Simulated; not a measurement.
## TiPbO3, settings compared

Input:

```yaml
crystal:
  lattice:
    - [3.9718485, 0.0, 0.0]
    - [0.0, 3.9718485, 0.0]
    - [0.0, 0.0, 3.9718485]
  atoms:
    - { symbol: Pb, position: [0.0, 0.0, 0.0] }
    - { symbol: Ti, position: [0.5, 0.5, 0.5] }
    - { symbol: O, position: [0.0, 0.5, 0.5] }
    - { symbol: O, position: [0.5, 0.0, 0.5] }
    - { symbol: O, position: [0.5, 0.5, 0.0] }
  symmetry: { tolerance: 0.0003 }
kpoints:
  mp_grid: { grid: [5, 5, 5], shift: [0, 0, 0] }
magnetization:
  spin_polarized: false
scf:
  occupations: { method: fermi_dirac }
hamiltonian:
  pseudopotentials: { kind: paw }
  xc: r2scan
basis:
  ecutwfc: 500
output:
  forces: true
  stress: true
  eigenvalues: true
```

The command:

```bash
dft run input.yaml --threads 1 --pin off --max-ram 2560MiB --backend cpu --events-out ev --progress --plain --runs-dir out
```

Origin of the cell: a database entry, scaled a little.

The smearing width isn't typed, so it takes its default of 0.1 eV.

Output of this run (shortened):

```
Pseudopotentials: kind: paw
Pseudopotential: Pb, paw, valence charge 14, recommended cutoff 500 eV (meta_gga), Pb.paw
Pseudopotential: Ti, paw, valence charge 12, recommended cutoff 500 eV (meta_gga), Ti.paw
Pseudopotential: O, paw, valence charge 6, recommended cutoff 500 eV (meta_gga), O.paw
Functional definition: r2SCAN
  exchange = r2scan_x(k0 = k0, k1 = k1, a1 = a1)
  correlation = r2scan_c
Crystal: 5 atoms, lattice volume = 62.658 Å³
Basis set: ecut = 500 eV, 1575 PW (Γ), exchange–correlation on 120×120×120 points (64 copies of the dense FFT grid, shifted against one another)
Bands: 27, of which v1, the nominal top of the filled ones, is band 22 counted from 1 (21 counted from 0)
Symmetry: 48 space group operations
[… 11 lines left out …]
Initial density: superposition of atomic densities (neutral atoms: chi_scale 0, normalization atom), corrected by the library's trained network
Functional: x = r2scan, c = r2scan; τ floored in thin density (d = 2e-4 eV/Å³)
SCF iter   1: F=—  HF=-16135.708390 eV  Δρ=2.17e-2  dr2=3.56e-1  dr2_τ=2.20e-1
SCF iter   2: F=—  HF=-16135.736860 eV  Δρ=1.03e-2  dr2=3.63e-2  dr2_τ=1.80e-2  defer=1
SCF iter   3: F=—  HF=-16135.732692 eV  Δρ=3.60e-3  dr2=4.92e-3  dr2_τ=3.68e-4  defer=1
SCF iter   4: F=—  HF=-16135.732417 eV  Δρ=1.35e-3  dr2=6.81e-4  dr2_τ=1.28e-4  defer=1
SCF iter   5: F=—  HF=-16135.732362 eV  Δρ=2.03e-4  dr2=2.20e-5  dr2_τ=2.19e-6  defer=1
SCF iter   6: F=—  HF=-16135.732369 eV  Δρ=5.81e-5  dr2=2.19e-6  dr2_τ=1.43e-7  defer=1
SCF iter   7: F=—  HF=-16135.732370 eV  Δρ=1.72e-5  dr2=1.98e-7  dr2_τ=1.05e-8  defer=1
SCF iter   8: F=-16135.732370 eV  HF=-16135.732370 eV  Δρ=7.35e-6  dr2=3.85e-8  dr2_τ=1.35e-9
SCF 1 converged in 8 iterations: F = -16135.732370 eV  dr2 = 3.85e-8
SCF converged after 8 iterations
Free energy (F): -16135.732370 eV
Harris-Foulkes:  -16135.732370 eV  (|F-HF|=3.13e-8)
Internal energy: -16135.732361 eV  (E = F + TS)
E sigma→0 (E₀):  -16135.732365 eV
Entropy (-TS):   -0.000008 eV (-0.002 meV/atom)
Fermi energy:    10.976558 eV
--- Per-component energies (eV) ---
  E_band       = -207.120773
  E_kinetic    = 1084.875751
  E_local      = -2594.294522  (includes V_loc(G=0)·N_el)
  E_nonlocal   = 494.087772
  E_hartree    = 993.543562
  E_xc         = -524.875715
  E_vxc        = -598.862367  (∫ρ·V_xc dr)
  E_paw        = -11961.691577  (= ΣΔE_a)
  E_vpaw       = -619.885502  (= ΣTr[D̂ρ^β])
  E_aug_tail   = 0.003271  (compensation charges beyond the density's cutoff)
  E_vtau       = 39.867944  (kinetic-family band-sum trace: ∫τ·v_τ [+ j·A + Jᵃ·Aᵃ] dr)
  E_ewald      = -3627.997124
  E_core_change = 0.616223  (= ΣΔE_core)
  E_smearing   = -0.000008  (= −TS)
  Σ components = -16135.732370   (vs F -16135.732370, Δ=0.00e0)
--- Forces (eV/Å), atoms counted from 1 ---
  atom   1  Pb    -0.000000     0.000000     0.000000
  atom   2  Ti     0.000000    -0.000000     0.000000
  atom   3  O      0.000000     0.000000     0.000000
  atom   4  O      0.000000    -0.000000    -0.000000
  atom   5  O      0.000000    -0.000000     0.000000
  max |Σ_I F_I| component: 0.0 eV/Å
--- Stress (GPa, compression-positive) ---
       -5.060218       0.000000       0.000000
        0.000000      -5.060218       0.000000
        0.000000       0.000000      -5.060218
  P = ⅓ Tr σ = -5.0602 GPa (-50.602 kbar)
```

The same input was run again with these changes:

1. `basis.ecutwfc` 500 → "18.4 Ry"; `kpoints.mp_grid.shift` [0, 0, 0] → [0.5, 0.5, 0.5]
2. `hamiltonian.xc` r2scan → lda; `basis.ecutrho_ratio` default → 6
3. `crystal.symmetry` { tolerance: 0.0003 } → { detect: false }; `scf.occupations.method` fermi_dirac → cold; `scf.occupations.width` default → 0.005
4. `scf.occupations.method` fermi_dirac → methfessel_paxton; `scf.occupations.width` default → 0.025; `basis.ecutwfc` 500 → "14.7 Ry"

```tsv
run	end	SCF iterations	P (GPa)	max force component (eV/Å)	moment (μB)	ΔE(σ→0) (meV/atom)
base	converged	8	-5.06	0.000	–	0
1	converged	8	-10.66	0.000	–	1297.88
2	converged	6	-11.88	0.000	–	–
3	converged	8	-5.06	0.000	–	0.00
4	converged	8	9.00	0.000	–	5713.44
```

Energies are compared only where functional, datasets, charge and starting cell are the same.

Not properties of the system: run 1 (too coarse or loose: `basis.ecutwfc` = "18.4 Ry"), run 4 (too coarse or loose: `basis.ecutwfc` = "14.7 Ry").

Caveats of the base run: no spin-orbit coupling, though heavy elements are present.

Run 1: the cutoff lies below the datasets' advice.
Run 4: the cutoff lies below the datasets' advice.

The base run ran for 3.8 s on 1 thread of Arm Neoverse V2, with other jobs on the host, peak memory 0.43 GiB, from the program's own first density.
